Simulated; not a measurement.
Runs of the program on SnSb (Stistaite). It takes space group R-3m (No. 166, trigonal). Conventional cell: a = 4.307 Å, b = 4.307 Å, c = 10.721 Å, α = 90.00°, β = 90.00°, γ = 120.00°. Sb (site symmetry -3m) is surrounded by 6 Sn at 3.06 Å. Around Sn (site symmetry -3m) lie 6 Sb at 3.06 Å.

| task | level | cell | smearing | pressure (GPa) | relaxed volume (Å³/atom) |
| --- | --- | --- | --- | --- | --- |
| relaxation of cell and atoms | PBE+D3(BJ) | relaxed | fermi-dirac 0.05 eV | 0.0 | (a) |
| single point | PBE | as given | gaussian 0.028 eV | 1.7 | - |
| relaxation of cell and atoms | PBE+D4 | relaxed | fermi-dirac 0.05 eV | 0.0 | 28.33 |
| single point | PBE | as given | gaussian 0.027 eV | 1.7 | - |
| single point | PBE | as given | gaussian 0.026 eV | 1.7 | - |
| single point | PBE | as given | gaussian 0.025 eV | 1.7 | - |

Alike in all rows: potentials or basis built-in PAW; no spin polarisation; k mesh 8 × 8 × 8; cutoff (eV) 420.

Problem. Fill in the values left out.

Solution. (a) 28.35.

Caveats: the plane-wave basis is chosen anew once the cell has moved, so the energies of steps on either side of that aren't comparable (some runs).

Wall times with 2 atoms in the input: PBE single point (4 runs), 1.6 to 2.2 s each; PBE+D3(BJ) cell relaxation, 5.6 s; PBE+D4 cell relaxation, 6.2 s. They ran on 2 threads of Intel Xeon Platinum 8488C (Sapphire Rapids). The times give a sense of scale, and aren't a controlled comparison. The hosts were shared with other jobs. The program was a development build.
